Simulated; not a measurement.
Bands of LaP

```
La P
1.0
     0.00000    3.01250    3.01250
     3.01250    0.00000    3.01250
     3.01250    3.01250    0.00000
La P
1 1
Direct
  0.00000 0.00000 0.00000
  0.50000 0.50000 0.50000
```

Atom numbers follow the list: La1, P2.

The conventional cell has a = 6.025 Å, b = 6.025 Å, c = 6.025 Å, α = 90.00°, β = 90.00°, γ = 90.00°. Around La (atom 1) lie 6 P at 3.01 Å. P (atom 2) is surrounded by 6 La at 3.01 Å.

The cell is COD entry 1538844, as deposited and not checked against the literature; nothing was relaxed.

Spin–orbit coupling is left out, though it moves levels of the heavy atoms by tenths of an eV or more.

Method: DFT, PBE, all-electron LAPW, scalar-relativistic.

The runs use a Γ-centred 10×10×10 k mesh, Fermi–Dirac smearing of 0.03 eV, basis error target 1 meV/atom, no spin polarisation.

Points in fractions of the reciprocal vectors of this cell: Γ (0, 0, 0), X (0.5, 0, 0.5), U (0.625, 0.25, 0.625), K (0.375, 0.375, 0.75), L (0.5, 0.5, 0.5), W (0.5, 0.25, 0.75). The path joins them by straight lines in the order Γ–X–U–K–Γ–L–W–X; legs that retrace an earlier one aren't tabulated. Energies are in eV from the Fermi level.

**Question.** Metal or insulator at this level of theory?

**Answer.** No gap opens: metallic or semimetallic.

**Question.** Tabulate bands 17 to 24, counted from the lowest band of the run, along the path.

**Answer.** 
| k (1/Å) | point | band 17 | band 18 | band 19 | band 20 | band 21 | band 22 | band 23 | band 24 |
| --- | --- | --- | --- | --- | --- | --- | --- | --- | --- |
| 0.00 | Γ | -15.28 | -9.17 | 0.08 | 0.08 | 0.08 | 1.79 | 1.79 | 1.79 |
| 0.15 |  | -15.29 | -9.08 | -0.43 | 0.00 | 0.00 | 1.60 | 1.98 | 1.98 |
| 0.30 |  | -15.31 | -8.86 | -1.28 | -0.15 | -0.15 | 1.22 | 2.38 | 2.38 |
| 0.45 |  | -15.35 | -8.64 | -1.87 | -0.24 | -0.24 | 0.80 | 2.70 | 2.70 |
| 0.60 |  | -15.40 | -8.55 | -1.98 | -0.25 | -0.25 | 0.43 | 2.84 | 2.87 |
| 0.74 |  | -15.44 | -8.63 | -1.64 | -0.21 | -0.21 | 0.15 | 2.87 | 2.92 |
| 0.89 |  | -15.46 | -8.74 | -1.14 | -0.15 | -0.15 | -0.03 | 2.89 | 2.93 |
| 1.04 | X | -15.47 | -8.80 | -0.89 | -0.12 | -0.12 | -0.09 | 2.90 | 2.94 |
| 1.10 |  | -15.47 | -8.79 | -0.89 | -0.29 | -0.15 | 0.08 | 2.90 | 2.93 |
| 1.15 |  | -15.47 | -8.76 | -0.90 | -0.49 | -0.22 | 0.26 | 2.89 | 2.93 |
| 1.20 |  | -15.46 | -8.72 | -0.91 | -0.70 | -0.33 | 0.44 | 2.89 | 2.92 |
| 1.25 |  | -15.45 | -8.66 | -0.93 | -0.92 | -0.46 | 0.65 | 2.88 | 2.90 |
| 1.31 |  | -15.44 | -8.59 | -1.15 | -0.95 | -0.62 | 0.87 | 2.86 | 2.88 |
| 1.36 |  | -15.43 | -8.51 | -1.38 | -0.97 | -0.77 | 1.11 | 2.85 | 2.85 |
| 1.41 | U | -15.42 | -8.42 | -1.60 | -0.99 | -0.92 | 1.37 | 2.81 | 2.83 |
| 1.50 |  | -15.42 | -8.38 | -1.72 | -1.00 | -1.00 | 1.57 | 2.72 | 2.86 |
| 1.59 |  | -15.44 | -8.33 | -1.82 | -1.06 | -1.03 | 1.84 | 2.58 | 2.90 |
| 1.69 |  | -15.45 | -8.30 | -1.89 | -1.08 | -1.06 | 2.12 | 2.38 | 2.92 |
| 1.78 |  | -15.45 | -8.30 | -1.89 | -1.08 | -1.06 | 2.12 | 2.38 | 2.92 |
| 1.87 |  | -15.44 | -8.33 | -1.82 | -1.06 | -1.03 | 1.84 | 2.58 | 2.90 |
| 1.96 |  | -15.42 | -8.38 | -1.72 | -1.00 | -1.00 | 1.57 | 2.72 | 2.86 |
| 2.05 | K | -15.42 | -8.42 | -1.60 | -0.99 | -0.92 | 1.37 | 2.81 | 2.83 |
| 2.21 |  | -15.38 | -8.19 | -2.17 | -1.30 | -1.02 | 2.16 | 2.66 | 2.74 |
| 2.37 |  | -15.34 | -8.08 | -2.45 | -1.50 | -0.98 | 2.43 | 2.62 | 2.64 |
| 2.52 |  | -15.31 | -8.18 | -2.35 | -1.47 | -0.84 | 2.17 | 2.44 | 2.77 |
| 2.68 |  | -15.29 | -8.46 | -1.86 | -1.21 | -0.60 | 1.93 | 2.22 | 2.70 |
| 2.84 |  | -15.28 | -8.80 | -1.12 | -0.75 | -0.29 | 1.77 | 2.00 | 2.39 |
| 3.00 |  | -15.28 | -9.07 | -0.33 | -0.21 | -0.02 | 1.75 | 1.84 | 1.99 |
| 3.16 | Γ | -15.28 | -9.17 | 0.08 | 0.08 | 0.08 | 1.79 | 1.79 | 1.79 |
| 3.29 |  | -15.28 | -9.10 | -0.17 | -0.08 | -0.08 | 1.79 | 1.86 | 1.86 |
| 3.41 |  | -15.29 | -8.91 | -0.75 | -0.44 | -0.44 | 1.79 | 2.05 | 2.05 |
| 3.54 |  | -15.30 | -8.62 | -1.42 | -0.84 | -0.84 | 1.85 | 2.30 | 2.30 |
| 3.67 |  | -15.31 | -8.30 | -2.05 | -1.19 | -1.19 | 2.00 | 2.52 | 2.52 |
| 3.80 |  | -15.32 | -7.99 | -2.57 | -1.46 | -1.46 | 2.21 | 2.67 | 2.67 |
| 3.93 |  | -15.32 | -7.77 | -2.93 | -1.62 | -1.62 | 2.40 | 2.74 | 2.74 |
| 4.06 | L | -15.33 | -7.69 | -3.05 | -1.68 | -1.68 | 2.48 | 2.76 | 2.76 |
| 4.16 |  | -15.33 | -7.73 | -2.99 | -1.65 | -1.63 | 2.47 | 2.74 | 2.76 |
| 4.27 |  | -15.34 | -7.83 | -2.81 | -1.56 | -1.52 | 2.43 | 2.68 | 2.78 |
| 4.38 |  | -15.37 | -7.98 | -2.54 | -1.43 | -1.37 | 2.36 | 2.57 | 2.81 |
| 4.48 |  | -15.40 | -8.14 | -2.24 | -1.27 | -1.21 | 2.29 | 2.43 | 2.86 |
| 4.59 |  | -15.44 | -8.27 | -1.96 | -1.12 | -1.09 | 2.24 | 2.31 | 2.91 |
| 4.69 |  | -15.49 | -8.36 | -1.75 | -1.01 | -1.01 | 2.22 | 2.23 | 2.95 |
| 4.80 | W | -15.53 | -8.40 | -1.67 | -0.98 | -0.98 | 2.21 | 2.21 | 2.96 |
| 4.87 |  | -15.53 | -8.42 | -1.61 | -0.99 | -0.95 | 1.90 | 2.46 | 2.95 |
| 4.95 |  | -15.52 | -8.48 | -1.42 | -0.98 | -0.90 | 1.55 | 2.64 | 2.94 |
| 5.02 |  | -15.51 | -8.56 | -1.15 | -0.96 | -0.81 | 1.18 | 2.76 | 2.94 |
| 5.09 |  | -15.49 | -8.65 | -0.93 | -0.81 | -0.69 | 0.82 | 2.83 | 2.93 |
| 5.17 |  | -15.48 | -8.73 | -0.91 | -0.54 | -0.48 | 0.48 | 2.88 | 2.93 |
| 5.24 |  | -15.48 | -8.78 | -0.90 | -0.34 | -0.22 | 0.17 | 2.90 | 2.93 |
| 5.32 | X | -15.47 | -8.80 | -0.89 | -0.12 | -0.12 | -0.09 | 2.90 | 2.94 |

Run time: the run behind this (2 atoms in its input) took 19 s of wall time on one thread of Arm Neoverse V1, with a peak memory of 0.29 GiB. The command was `dft run input.yaml --threads 1 --pin off --max-ram 2048MiB --backend cpu --events-out ev --progress --plain --runs-dir out`. The host was shared, so the time is rough. The program was a development build.
